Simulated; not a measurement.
**La: the effect of functional**

The system is La.

```
CELL_PARAMETERS angstrom
3.75000 0.00000 0.00000
-1.87500 3.24760 0.00000
0.00000 0.00000 6.07000
ATOMIC_POSITIONS crystal
La 0.66667 0.33333 0.75000
La 0.33333 0.66667 0.25000
```

This isn't the form of La at room conditions, which is double hcp.

Alike in all runs:

| Property | Result |
| --- | --- |
| Program | unnamed code |
| Task | band structure |
| Potentials or basis | all-electron LAPW, scalar-relativistic |
| Basis error allowed | 0.001 eV/atom |
| k mesh | 8 × 8 × 5 |
| Occupations | fermi-dirac, width 0.05 eV |
| Spin | no spin polarisation |

```csv
functional,cutoff,pressure (GPa)
PBEsol,120 eV (chosen from the basis error),-1.4
LDA,120 eV (chosen from the basis error),?
r2SCAN,121 eV (chosen from the basis error),0.9
PBE,121 eV (chosen from the basis error),0.7
```

What does the run with functional LDA give?

Pressure -2.8 GPa.

Timing: 4 timed runs behind this (inputs of 2 atoms) took 5.7 to 6.8 s of wall time each, on 2 threads of Arm Neoverse V2. The hosts were shared with other jobs. The program was a development build.
